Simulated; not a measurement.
Input and command of a plane-wave DFT calculation:

```yaml
crystal:
  lattice:
    - [2.8334174253, 1.6358743132, 2.3392618725]
    - [-2.8334174253, 1.6358743132, 2.3392618725]
    - [0.0, -3.2717486264, 2.3392618725]
  atoms:
    - { symbol: Sc, position: [0.0, 0.0, 0.0] }
    - { symbol: F, position: [0.5529396052, 0.2220603948, 0.725] }
    - { symbol: F, position: [0.725, 0.5, 0.275] }
    - { symbol: F, position: [0.275, 0.725, 0.5] }
basis:
  ecutwfc: 500
kpoints:
  mp_grid: { grid: [6, 6, 6] }
hamiltonian:
  xc: r2scan
scf:
  occupations: { method: gaussian, width: 0.05 }
output:
  forces: true
  stress: true
  eigenvalues: true
```

```bash
dft run input.yaml --threads 1 --pin off --max-ram 2560MiB --backend cpu --events-out ev --progress --plain --runs-dir out
```

Processor: Arm Neoverse V1, 1 thread, on a host shared with other jobs.

Problem. Estimate time, memory and problem size.

Solution. About 36 s on 1 thread of Arm Neoverse V1, on a shared host, peak memory 0.53 GiB. It solves 20 bands at 112 k points (the mesh reduced by symmetry) with about 1671 plane waves, in 9 SCF iterations.
